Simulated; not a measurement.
**An input for As2O5**

```yaml
crystal:
  lattice:
    - [8.61841547, 0.0, 0.0]
    - [0.0, 8.61841547, 0.0]
    - [0.0, 0.0, 4.63387087]
  atoms:
    - { symbol: As, position: [0.59787736, 0.59787736, 0.5], spin: 2.0 }
    - { symbol: As, position: [0.21586781, 0.21586781, 0.5] }
    - { symbol: As, position: [0.78413219, 0.78413219, 0.0] }
    - { symbol: As, position: [0.71586781, 0.28413219, 0.75] }
    - { symbol: As, position: [0.90212264, 0.09787736, 0.25] }
    - { symbol: As, position: [0.40212264, 0.40212264, 0.0] }
    - { symbol: As, position: [0.28413219, 0.71586781, 0.25] }
    - { symbol: As, position: [0.09787736, 0.90212264, 0.75] }
    - { symbol: O, position: [0.75531984, 0.97642889, 0.0739522] }
    - { symbol: O, position: [0.24468016, 0.02357111, 0.5739522] }
    - { symbol: O, position: [0.34504053, 0.2356365, 0.22961837] }
    - { symbol: O, position: [0.44405159, 0.55594841, 0.75] }
    - { symbol: O, position: [0.94405159, 0.94405159, 0.5] }
    - { symbol: O, position: [0.7643635, 0.65495947, 0.27038163] }
    - { symbol: O, position: [0.55594841, 0.44405159, 0.25] }
    - { symbol: O, position: [0.47642889, 0.74468016, 0.3239522] }
    - { symbol: O, position: [0.2643635, 0.84504053, 0.97961837] }
    - { symbol: O, position: [0.7356365, 0.15495947, 0.47961837] }
    - { symbol: O, position: [0.74468016, 0.47642889, 0.6760478] }
    - { symbol: O, position: [0.05594841, 0.05594841, 0.0] }
    - { symbol: O, position: [0.2356365, 0.34504053, 0.77038163] }
    - { symbol: O, position: [0.84504053, 0.2643635, 0.02038163] }
    - { symbol: O, position: [0.02357111, 0.24468016, 0.4260478] }
    - { symbol: O, position: [0.65495947, 0.7643635, 0.72961837] }
    - { symbol: O, position: [0.15495947, 0.7356365, 0.52038163] }
    - { symbol: O, position: [0.52357111, 0.25531984, 0.8239522] }
    - { symbol: O, position: [0.25531984, 0.52357111, 0.1760478] }
    - { symbol: O, position: [0.97642889, 0.75531984, 0.9260478] }
kpoints:
  mp_grid: { grid: [3, 3, 5] }
scf:
  occupations: { method: fermi_dirac, width: 0.02 }
  max_iter: 50
hamiltonian:
  xc: pbe
  pseudopotentials: { kind: paw }
output:
  forces: true
  stress: true
  populations: true
  efg:
    quadrupole_moments_barn: { As: 0.311, O: -0.02558 }
    contact_densities: true
```

```sh
dft run input.yaml --threads 1 --pin off --max-ram 2560MiB --backend cpu --events-out ev --progress --plain --runs-dir out
```

Question: What happens when this input is run?

Answer: The input was rejected before any iteration. The input holds a moment without spin polarisation. The program says:

```
Error: inconsistent input (magnetization.spin_polarized): false but per-atom `spin:`, `per_species`, `initial_magnetization`, `magnetic_field`, or `spin_locking` is set
```

Against a sound input the change was `crystal.atoms[0].spin`: not typed → 2.0; `scf.max_iter`: not typed → 50.

With the sound settings the run converges and gives V_zz (10²¹ V/m²) As1 1.99 (η 0.75), As2 4.44 (η 0.46), O9 14.65 (η 0.73), O11 15.98 (η 0.58), O12 15.83 (η 0.60); a site carries the number of its first atom in the input. At this cell the PBE pressure is 7 GPa, so with PBE the cell would grow if it were relaxed. The entry's cell may itself be off. The largest force is 0.5 eV/Å, so the atoms aren't at the calculated equilibrium and relaxing them would move these values.
